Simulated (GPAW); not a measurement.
**Moving the functional in Ti2AlC**

```
Ti Al C
1.0
     3.05745    0.00000    0.00000
    -1.52872    2.64783    0.00000
     0.00000    0.00000   13.68598
Ti Al C
4 2 2
Direct
  0.33333 0.66667 0.41599
  0.66667 0.33333 0.91599
  0.66667 0.33333 0.58401
  0.33333 0.66667 0.08401
  0.66667 0.33333 0.25000
  0.33333 0.66667 0.75000
  0.00000 0.00000 0.50000
  0.00000 0.00000 0.00000
```

The cell comes from a database or a generator and needn't be the stable form of this composition.

Kept alike: task band structure; k mesh 7 × 7 × 2; occupations fermi-dirac, width 0.05 eV; no spin polarisation. Program: GPAW, potentials by row: the program's PAW data sets (release 1.2.1) made for this functional (LDA); PAW data sets generated for this functional (PBEsol); GPAW PAW data sets (gpaw-data 1.2.1) (r2SCAN on files made for PBE), cutoff 800 eV. The mesh is that of the run's cell of 8 atoms. No spin-orbit coupling.

| functional | pressure (GPa) |
| --- | --- |
| LDA | -6.89 |
| PBEsol | -2.88 |
| r2SCAN | 0.08 |

Pressure is positive in compression; the values hold the error of the finite cutoff, so their zero can differ a little from the energy's minimum. For a metal such a mesh leaves the last digits unconverged.

Problem. What does the functional change here?

Solution. The pressure runs from -6.89 (LDA) to 0.08 GPa (r2SCAN).

Wall time of the runs with 8 atoms in the input: PBEsol band structure, 6 min; LDA band structure, 6.1 min; r2SCAN band structure, 13 min. They ran on one thread of Arm Neoverse V2. This isn't a like-for-like benchmark. The hosts were shared with other jobs, which can slow a run.
